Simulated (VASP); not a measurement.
# HgS (P3_221) in VASP: a series of runs, part 3 of 3

VASP 6.6.1. The steps go on from the part before.

### Step 5. Band structure, PBEsol

The input, POSCAR:

```
HgS
1.0
    4.1450000000      0.0000000000      0.0000000000
   -2.0725000000      3.5896752987      0.0000000000
    0.0000000000      0.0000000000      9.4960000000
Hg S
3 3
Direct
    0.2802000000      0.2802000000      0.0000000000
    0.0000000000      0.7198000000      0.3333333333
    0.7198000000      0.0000000000      0.6666666667
    0.5111000000      0.5111000000      0.5000000000
    0.0000000000      0.4889000000      0.8333333333
    0.4889000000      0.0000000000      0.1666666667
```

The input, INCAR.step1:

```
PREC = Accurate
ENCUT = 520
EDIFF = 1E-6
ISMEAR = 0
SIGMA = 0.02
LREAL = False
LASPH = True
NELM = 80
ALGO = Normal
ISIF = 2
LWAVE = False
LCHARG = True
GGA = PS
NBANDS = 36
KPAR = 2
```

The input, KPOINTS.step1:

```
Automatic mesh
0
Gamma
  8 8 4
```

The input, INCAR.step2:

```
PREC = Accurate
ENCUT = 520
EDIFF = 1E-6
ISMEAR = 0
SIGMA = 0.05
LREAL = False
LASPH = True
NELM = 80
ALGO = Normal
ISIF = 2
LWAVE = False
LCHARG = False
GGA = PS
NBANDS = 36
ICHARG = 11
KPAR = 2
```

The input, KPOINTS.step2:

```
path GMKGALHA,LM,KH
20
line-mode
reciprocal
 0.0000000000  0.0000000000  0.0000000000  G
 0.5000000000  0.0000000000  0.0000000000  M

 0.5000000000  0.0000000000  0.0000000000  M
 0.3333333333  0.3333333333  0.0000000000  K

 0.3333333333  0.3333333333  0.0000000000  K
 0.0000000000  0.0000000000  0.0000000000  G

 0.0000000000  0.0000000000  0.0000000000  G
 0.0000000000  0.0000000000  0.5000000000  A

 0.0000000000  0.0000000000  0.5000000000  A
 0.5000000000  0.0000000000  0.5000000000  L

 0.5000000000  0.0000000000  0.5000000000  L
 0.3333333333  0.3333333333  0.5000000000  H

 0.3333333333  0.3333333333  0.5000000000  H
 0.0000000000  0.0000000000  0.5000000000  A

 0.5000000000  0.0000000000  0.5000000000  L
 0.5000000000  0.0000000000  0.0000000000  M

 0.3333333333  0.3333333333  0.0000000000  K
 0.3333333333  0.3333333333  0.5000000000  H
```

Potentials or basis: VASP PAW PBE potentials, release 64 (Hg, S).

Launch:

```
$ cat potpaw_PBE.64/Hg/POTCAR potpaw_PBE.64/S/POTCAR > POTCAR
$ cp INCAR.step1 INCAR
$ cp KPOINTS.step1 KPOINTS
$ mpirun -np 2 vasp_std > vasp.out
$ cp INCAR.step2 INCAR
$ cp KPOINTS.step2 KPOINTS
$ mpirun -np 2 vasp_std > vasp.out
```

OUTCAR:

```text
PREC = Accurate
   ENCUT = 520
   EDIFF = 1E-6
   ISMEAR = 0
   LREAL = False
   LASPH = True
   NELM = 80
   ISIF = 2
   GGA = PS
   ICHARG = 11

 ion  position               nearest neighbor table
   1  0.280  0.280  0.000-   5 2.37   6 2.37   5 3.09   6 3.09   6 3.29   5 3.29   3 3.75   2 3.75

   2  0.000  0.720  0.333-   6 2.37   4 2.37   6 3.09   4 3.09   6 3.29   4 3.29   1 3.75   3 3.75

   3  0.720  0.000  0.667-   5 2.37   4 2.37   5 3.09   4 3.09   5 3.29   4 3.29   1 3.75   2 3.75

   4  0.511  0.511  0.500-   2 2.37   3 2.37   2 3.09   3 3.09   3 3.29   2 3.29
   5  0.000  0.489  0.833-   3 2.37   1 2.37   3 3.09   1 3.09   3 3.29   1 3.29
   6  0.489  0.000  0.167-   2 2.37   1 2.37   2 3.09   1 3.09   2 3.29   1 3.29

  LATTYP: Found a hexagonal cell.
 ALAT       =     4.1450000000
 C/A-ratio  =     2.2909529554

  Lattice vectors:

 A1 = (   4.1450000000,   0.0000000000,   0.0000000000)
 A2 = (  -2.0725000000,   3.5896752987,   0.0000000000)
 A3 = (   0.0000000000,   0.0000000000,   9.4960000000)

Analysis of symmetry for initial positions (statically):
[... 179 lines left out ...]
 val. band max:        2.2268979915   @ k =   0.0000   0.0000   0.2632
 cond. band min:       3.5984271512   @ k =   0.0000   0.0000   0.0000
 fundamental gap:      1.3715291597
 Fermi energy:         2.4485143124

 k-point     1 :       0.0000    0.0000    0.0000
  band No.  band energies     occupation
      1     -11.1404      2.00000
      2     -10.1575      2.00000
      3     -10.1573      2.00000
      4      -5.1005      2.00000
      5      -5.1005      2.00000
      6      -4.6298      2.00000
[... 925 lines left out ...]
     35       9.0615      0.00000
     36       9.5129      0.00000

 [... further k-points ...]

------------------------ aborting loop because EDIFF is reached ----------------------------------------

  FORCE on cell =-STRESS in cart. coord.  units (eV):
  Direction    XX          YY          ZZ          XY          YZ          ZX
  --------------------------------------------------------------------------------------
  -------------------------------------------------------------------------------------
  Total        1.6039067      1.6039067      1.3203256      0.0000000      0.0000000      0.0000000
  in kB       18.1873433     18.1873433     14.9717040      0.0000000      0.0000000      0.0000000
  external PRESSURE =      17.1154636 kB  Pullay stress =       0.0000000 kB

 VOLUME and BASIS-vectors are now :
 -----------------------------------------------------------------------------
  energy-cutoff  :      520.00
  volume of cell :      141.29
      direct lattice vectors                 reciprocal lattice vectors
     4.145000000  0.000000000  0.000000000     0.241254524  0.139288364  0.000000000
    -2.072500000  3.589675299  0.000000000     0.000000000  0.278576728  0.000000000
     0.000000000  0.000000000  9.496000000     0.000000000  0.000000000  0.105307498

 POSITION                                       TOTAL-FORCE (eV/Angst)
 -----------------------------------------------------------------------------------
      0.58071      1.00583      0.00000        -0.039639     -0.068657      0.000000
     -1.49179      2.58385      3.16533        -0.039639      0.068657     -0.000000
      2.98357      0.00000      6.33067         0.079279     -0.000000      0.000000
      1.05925      1.83468      4.74800        -0.107811     -0.186734      0.000000
     -1.01325      1.75499      7.91333        -0.107811      0.186734      0.000000
      2.02649      0.00000      1.58267         0.215622     -0.000000      0.000000
 -----------------------------------------------------------------------------------
    total drift:                                0.000125      0.000216     -0.000000

  FREE ENERGIE OF THE ION-ELECTRON SYSTEM (eV)
  ---------------------------------------------------
  free  energy   TOTEN  =       -15.2025715917 eV

  energy  without entropy=      -15.2025715917  energy(sigma->0) =      -15.20257159
```

OUTCAR.step1:

```text
PREC = Accurate
   ENCUT = 520
   EDIFF = 1E-6
   ISMEAR = 0
   LREAL = False
[... 1180 lines left out ...]
      2.98357      0.00000      6.33067         0.002712     -0.000000     -0.000000
      1.05925      1.83468      4.74800        -0.130250     -0.225600      0.000000
     -1.01325      1.75499      7.91333        -0.130250      0.225600     -0.000000
      2.02649      0.00000      1.58267         0.260501      0.000000      0.000000
 -----------------------------------------------------------------------------------
    total drift:                                0.000000     -0.000000     -0.000000

  FREE ENERGIE OF THE ION-ELECTRON SYSTEM (eV)
  ---------------------------------------------------
  free  energy   TOTEN  =       -15.7518022556 eV

  energy  without entropy=      -15.7518022556  energy(sigma->0) =      -15.75180226
```

OSZICAR.step1:

```text
N       E                     dE             d eps       ncg     rms          rms(c)
DAV:   1     0.396354137406E+03    0.39635E+03   -0.25647E+04  2520   0.138E+03
DAV:   2     0.781677624424E+01   -0.38854E+03   -0.37269E+03  2696   0.337E+02
DAV:   3    -0.170211197592E+02   -0.24838E+02   -0.24612E+02  3056   0.832E+01
DAV:   4    -0.173460605517E+02   -0.32494E+00   -0.32431E+00  2820   0.932E+00
DAV:   5    -0.173505744060E+02   -0.45139E-02   -0.45134E-02  2856   0.116E+00    0.175E+01
DAV:   6    -0.157770778479E+02    0.15735E+01   -0.36771E+00  3220   0.184E+01    0.134E+01
DAV:   7    -0.157754247667E+02    0.16531E-02   -0.12706E+00  2704   0.515E+00    0.489E+00
DAV:   8    -0.157534067243E+02    0.22018E-01   -0.16445E-01  2880   0.335E+00    0.708E-01
DAV:   9    -0.157517555832E+02    0.16511E-02   -0.18574E-02  2708   0.125E+00    0.192E-01
DAV:  10    -0.157518016421E+02   -0.46059E-04   -0.85030E-04  2780   0.164E-01    0.141E-01
DAV:  11    -0.157517945852E+02    0.70569E-05   -0.31904E-04  2760   0.135E-01    0.371E-02
DAV:  12    -0.157518022103E+02   -0.76252E-05   -0.51831E-05  2728   0.421E-02    0.303E-02
DAV:  13    -0.157518022556E+02   -0.45276E-07   -0.82461E-07  1648   0.458E-03
   1 F= -.15751802E+02 E0= -.15751802E+02  d E =-.135267E-16
```

Wall time 3.2 min (2 MPI ranks of Intel Xeon Platinum 8488C (Sapphire Rapids), shared host); peak memory 0.74 GiB.

Results:

- Band gap on the k mesh: 1.37 eV, indirect (least direct gap 1.40 eV)
- Band gap along the path: 1.37 eV, indirect (least direct gap 1.40 eV)

Levels at the corners of the path, in eV from the valence-band top:
| point | band 23 | band 24 | band 25 | band 26 | band 27 | band 28 | band 29 | band 30 | band 31 | band 32 |
| --- | --- | --- | --- | --- | --- | --- | --- | --- | --- | --- |
| Γ | -1.44 | -1.44 | -0.34 | -0.03 | -0.03 | 1.37 | 3.25 | 3.25 | 4.84 | 4.84 |
| M | -2.58 | -2.06 | -1.13 | -0.76 | -0.67 | 1.68 | 2.93 | 2.97 | 3.30 | 5.46 |
| M | -2.58 | -2.06 | -1.13 | -0.76 | -0.67 | 1.68 | 2.93 | 2.97 | 3.30 | 5.46 |
| K | -2.67 | -2.67 | -1.35 | -0.84 | -0.84 | 2.37 | 2.70 | 2.70 | 5.51 | 5.52 |
| K | -2.67 | -2.67 | -1.35 | -0.84 | -0.84 | 2.37 | 2.70 | 2.70 | 5.51 | 5.52 |
| Γ | -1.44 | -1.44 | -0.34 | -0.03 | -0.03 | 1.37 | 3.25 | 3.25 | 4.84 | 4.84 |
| Γ | -1.44 | -1.44 | -0.34 | -0.03 | -0.03 | 1.37 | 3.25 | 3.25 | 4.84 | 4.84 |
| A | -1.32 | -1.32 | -0.09 | -0.04 | -0.04 | 2.28 | 2.28 | 2.87 | 4.77 | 5.83 |
| A | -1.32 | -1.32 | -0.09 | -0.04 | -0.04 | 2.28 | 2.28 | 2.87 | 4.77 | 5.83 |
| L | -2.16 | -1.85 | -1.77 | -0.76 | -0.70 | 1.98 | 2.65 | 3.03 | 3.98 | 5.02 |
| L | -2.16 | -1.85 | -1.77 | -0.76 | -0.70 | 1.98 | 2.65 | 3.03 | 3.98 | 5.02 |
| H | -2.62 | -2.07 | -2.01 | -2.01 | -0.61 | 2.68 | 3.35 | 3.35 | 4.84 | 4.84 |
| H | -2.62 | -2.07 | -2.01 | -2.01 | -0.61 | 2.68 | 3.35 | 3.35 | 4.84 | 4.84 |
| A | -1.32 | -1.32 | -0.09 | -0.04 | -0.04 | 2.28 | 2.28 | 2.87 | 4.77 | 5.83 |
| L | -2.16 | -1.85 | -1.77 | -0.76 | -0.70 | 1.98 | 2.65 | 3.03 | 3.98 | 5.02 |
| M | -2.58 | -2.06 | -1.13 | -0.76 | -0.67 | 1.68 | 2.93 | 2.97 | 3.30 | 5.46 |
| K | -2.67 | -2.67 | -1.35 | -0.84 | -0.84 | 2.37 | 2.70 | 2.70 | 5.51 | 5.52 |
| H | -2.62 | -2.07 | -2.01 | -2.01 | -0.61 | 2.68 | 3.35 | 3.35 | 4.84 | 4.84 |

Caveat: the log is that of the step along the path at fixed density, whose energy, stress, charges and moments have no meaning; the PAW data sets were made with another functional, which shifts forces and pressure a little; spin-orbit coupling is left out, which moves the levels of the heavy elements. PBEsol gaps usually lie below the measured ones, often by a third to a half.

### Step 6. Band structure, PBE, spin-orbit coupling, no magnetisation

The input, INCAR:

```
SYSTEM = HgS
ALGO = Normal
EDIFF = 1E-6
ENCUT = 520
GGA = PE
GGA_COMPAT = .False.
ISIF = 2
ISMEAR = 0
KPAR = 4
LASPH = .True.
LCHARG = .False.
LORBIT = 11
LREAL = .False.
LSORBIT = .True.
LWAVE = .False.
MAGMOM = 0 0 0 0 0 0 0 0 0 0 0 0 0 0 0 0 0 0
NELM = 100
PREC = Accurate
SIGMA = 0.02
```

The input, KPOINTS:

```
k-points
0
Gamma
  6 6 2
  0 0 0
```

POSCAR is that of step 5.

The input, KPOINTS_OPT:

```
path GMKGALHA,LM,KH
10
line-mode
reciprocal
 0.0000000000  0.0000000000  0.0000000000  G
 0.5000000000  0.0000000000  0.0000000000  M

 0.5000000000  0.0000000000  0.0000000000  M
 0.3333333333  0.3333333333  0.0000000000  K

 0.3333333333  0.3333333333  0.0000000000  K
 0.0000000000  0.0000000000  0.0000000000  G

 0.0000000000  0.0000000000  0.0000000000  G
 0.0000000000  0.0000000000  0.5000000000  A

 0.0000000000  0.0000000000  0.5000000000  A
 0.5000000000  0.0000000000  0.5000000000  L

 0.5000000000  0.0000000000  0.5000000000  L
 0.3333333333  0.3333333333  0.5000000000  H

 0.3333333333  0.3333333333  0.5000000000  H
 0.0000000000  0.0000000000  0.5000000000  A

 0.5000000000  0.0000000000  0.5000000000  L
 0.5000000000  0.0000000000  0.0000000000  M

 0.3333333333  0.3333333333  0.0000000000  K
 0.3333333333  0.3333333333  0.5000000000  H
```

Potentials or basis: VASP PAW PBE potentials, release 64 (Hg, S).

Launch:

```
$ cat potpaw_PBE.64/Hg/POTCAR potpaw_PBE.64/S/POTCAR > POTCAR
$ mpirun -np 4 vasp_ncl > vasp.out
```

It took 3.7 min on 4 MPI ranks of AMD EPYC 9R14 (Zen 4), shared host; peak memory 0.68 GiB.

Results (log left out):

* Free energy: -14.2887 eV
* Pressure: 4.3 GPa
* Largest force: 0.342 eV/Å
* Valence electrons inside the program's atomic spheres: Hg 10.52; S 3.68

Forces in eV/Å, atoms in the order of the input:
```
Hg  -0.004 -0.007  0.000
Hg  -0.004  0.007  0.000
Hg   0.008  0.000  0.000
S   -0.171 -0.297  0.000
S   -0.171  0.297  0.000
S    0.342  0.000  0.000
```

Stress tensor (GPa, compression positive):
```
4.14 0.00 0.00
0.00 4.14 0.00
0.00 0.00 4.53
```

### Step 7. Band structure, LDA, spin-orbit coupling, no magnetisation

INCAR, as its differences from that of step 6:

```diff
@@ -4,3 +4,3 @@
 ENCUT = 520
-GGA = PE
+GGA = CA
 GGA_COMPAT = .False.
```

KPOINTS is that of step 6.

POSCAR is that of step 6.

KPOINTS_OPT is that of step 6.

Potentials or basis: VASP PAW LDA potentials, release 64 (Hg, S).

Launch:

```
$ cat potpaw_LDA.64/Hg/POTCAR potpaw_LDA.64/S/POTCAR > POTCAR
$ mpirun -np 4 vasp_ncl > vasp.out
```

OUTCAR:

```text
SYSTEM = HgS
   EDIFF = 1E-6
   ENCUT = 520
   GGA = CA
   ISIF = 2
   ISMEAR = 0
   LASPH = .True.
   LORBIT = 11
   LREAL = .False.
   LSORBIT = .True.
   NELM = 100
   PREC = Accurate

 ion  position               nearest neighbor table
   1  0.280  0.280  0.000-   5 2.37   6 2.37   5 3.09   6 3.09   6 3.29   5 3.29   3 3.75   2 3.75

   2  0.000  0.720  0.333-   6 2.37   4 2.37   6 3.09   4 3.09   6 3.29   4 3.29   1 3.75   3 3.75

   3  0.720  0.000  0.667-   5 2.37   4 2.37   5 3.09   4 3.09   5 3.29   4 3.29   1 3.75   2 3.75

   4  0.511  0.511  0.500-   2 2.37   3 2.37   2 3.09   3 3.09   3 3.29   2 3.29
   5  0.000  0.489  0.833-   3 2.37   1 2.37   3 3.09   1 3.09   3 3.29   1 3.29
   6  0.489  0.000  0.167-   2 2.37   1 2.37   2 3.09   1 3.09   2 3.29   1 3.29

  LATTYP: Found a hexagonal cell.
 ALAT       =     4.1450000000
 C/A-ratio  =     2.2909529554
[... 1714 lines left out ...]
    1        0.791   0.378   9.349  10.518
    2        0.791   0.378   9.349  10.518
    3        0.791   0.378   9.349  10.518
    4        1.353   2.297   0.000   3.650
    5        1.353   2.297   0.000   3.650
    6        1.353   2.297   0.000   3.650
--------------------------------------------------
tot          6.434   8.023  28.047  42.504

 magnetization (x)

# of ion       s       p       d       tot
------------------------------------------
    1        0.000   0.000  -0.000   0.000
    2        0.000   0.000  -0.000   0.000
    3       -0.000  -0.000   0.000  -0.000
    4        0.000   0.000   0.000   0.000
    5        0.000   0.000   0.000   0.000
    6       -0.000  -0.000   0.000  -0.000
--------------------------------------------------
tot         -0.000   0.000  -0.000  -0.000

 magnetization (y)

# of ion       s       p       d       tot
------------------------------------------
    1        0.000   0.000  -0.000   0.000
    2       -0.000  -0.000   0.000  -0.000
    3        0.000   0.000  -0.000  -0.000
    4        0.000   0.000   0.000   0.000
    5       -0.000  -0.000   0.000  -0.000
    6       -0.000  -0.000   0.000  -0.000
--------------------------------------------------
tot          0.000  -0.000   0.000  -0.000

 magnetization (z)

# of ion       s       p       d       tot
------------------------------------------
    1        0.000  -0.000   0.000  -0.000
    2       -0.000   0.000   0.000  -0.000
    3        0.000   0.000   0.000   0.000
    4        0.000   0.000   0.000   0.000
    5        0.000   0.000   0.000   0.000
    6        0.000   0.000   0.000   0.000
--------------------------------------------------
tot         -0.000   0.000   0.000   0.000
```

OSZICAR:

```text
N       E                     dE             d eps       ncg     rms          rms(c)
DAV:   1     0.416030472282E+03    0.41603E+03   -0.25762E+04  2560   0.156E+03
DAV:   2     0.116895359176E+02   -0.40434E+03   -0.38930E+03  2736   0.379E+02
[... 52 lines left out ...]
DAV:   9    -0.385527045434E+04   -0.34643E-06     1856
       N       E                     dE             ncg
DAV:   1     0.178269595334E+05   -0.15015E+05     1280
DAV:   2     0.138944912142E+05   -0.39325E+04     1360
DAV:   3     0.136235795886E+05   -0.27091E+03     1504
DAV:   4     0.136186697491E+05   -0.49098E+01     1480
DAV:   5     0.136185825986E+05   -0.87150E-01     1512
DAV:   6     0.136185808188E+05   -0.17798E-02     1472
DAV:   7     0.136185807606E+05   -0.58227E-04     1504
DAV:   8     0.136185807589E+05   -0.17195E-05     1184
DAV:   9     0.136185807588E+05   -0.86608E-07      984
```

stdout:

```text
POSCAR found type information on POSCAR HgS
 POSCAR found :  2 types and       6 ions
 scaLAPACK will be used
 LDA part: xc-table for (Slater(with rela. corr.)+CA(PZ))
 , standard interpolation
 POSCAR, INCAR and KPOINTS ok, starting setup
 FFT: planning ... GRIDC
 FFT: planning ... GRID_SOFT
 FFT: planning ... GRID
 WAVECAR not read
 entering main loop
 Start KPOINTS_OPT (optional k-point list driver)
k-point batch [1-20\90]
k-point batch [21-40\90]
k-point batch [41-60\90]
k-point batch [61-80\90]
k-point batch [81-90\90]
```

Wall time 3.6 min (4 MPI ranks of AMD EPYC 9R14 (Zen 4), shared host); peak memory 0.66 GiB.

Results:

```yaml
Free_energy: -18.6420 eV
Pressure: -1.5 GPa
Largest_force: 0.102 eV/Å
Valence_electrons_inside_the_program's_atomic_spheres: Hg 10.52; S 3.65
```

Forces on the atoms (eV/Å):
```
Hg   0.000  0.000  0.000
Hg   0.000  0.000  0.000
Hg   0.000  0.000  0.000
S   -0.051 -0.088  0.000
S   -0.051  0.088  0.000
S    0.102  0.000  0.000
```

Stress tensor (GPa, compression positive):
```
-1.39  0.00  0.00
 0.00 -1.39  0.00
 0.00  0.00 -1.64
```

### Step 8. The reference run

An earlier run on the cell as given: functional PBE; potentials or basis VASP PAW PBE potentials, release 64 (Hg, S); cutoff 520 eV; k mesh 8 × 8 × 3; occupations fermi-dirac, width 0.05 eV; no spin polarisation.

* Pressure: 4.7 GPa
* Largest force: 0.420 eV/Å
* Band gap on the k mesh: 1.44 eV, indirect (least direct gap 1.47 eV)

### Step 9. The runs side by side

```csv
task,level,potentials or basis,spin,k mesh,cutoff (eV),smearing,ladder,GW scheme,GW iterations,cutoff of the response function,frequency points,mesh quality,gap on the mesh (eV),pressure (GPa),largest force (eV/Å)
G0W0 quasiparticle levels,LDA,"VASP PAW LDA potentials, release 64 (Hg_sv_GW, S_GW)",off,4 × 4 × 1,500,gaussian 0.01 eV,free,G0W0,1,120,50,coarse,-,-,-
band structure,LDA,"VASP PAW LDA potentials, release 64 (Hg, S)",off,8 × 8 × 4,520,gaussian 0.02 eV,free,-,-,-,-,not flagged,1.31,-,-
band structure,PBE,"VASP PAW PBE potentials, release 64 (Hg, S)",off,8 × 8 × 4,520,gaussian 0.02 eV,free,-,-,-,-,not flagged,1.44,-,-
band structure,PBEsol,"VASP PAW PBE potentials, release 64 (Hg, S)",off,8 × 8 × 4,520,gaussian 0.02 eV,free,-,-,-,-,not flagged,1.37,-,-
band structure,PBE,"VASP PAW PBE potentials, release 64 (Hg, S)","SOC, no magnetisation",6 × 6 × 2,520,gaussian 0.02 eV,free,-,-,-,-,not flagged,-,4.3,0.34
band structure,LDA,"VASP PAW LDA potentials, release 64 (Hg, S)","SOC, no magnetisation",6 × 6 × 2,520,gaussian 0.02 eV,free,-,-,-,-,not flagged,-,-1.5,0.10
single point,PBE,"VASP PAW PBE potentials, release 64 (Hg, S)",off,8 × 8 × 3,520,fermi-dirac 0.05 eV,-,-,-,-,-,not flagged,1.44,4.7,0.42
```

Alike in all rows: cell as given.

Caveats: some runs use coarse meshes; spin-orbit coupling is left out, which moves the levels of the heavy elements (some runs); an odd mesh through Γ misses points on the zone boundary, where band edges often lie (some runs); bands, screening cutoff and mesh are small and nothing is extrapolated, so the quasiparticle values aren't converged (some runs); the PAW data sets were made with another functional, which shifts forces and pressure a little (some runs).

Absolute energies hang on the potentials; compare differences alone.
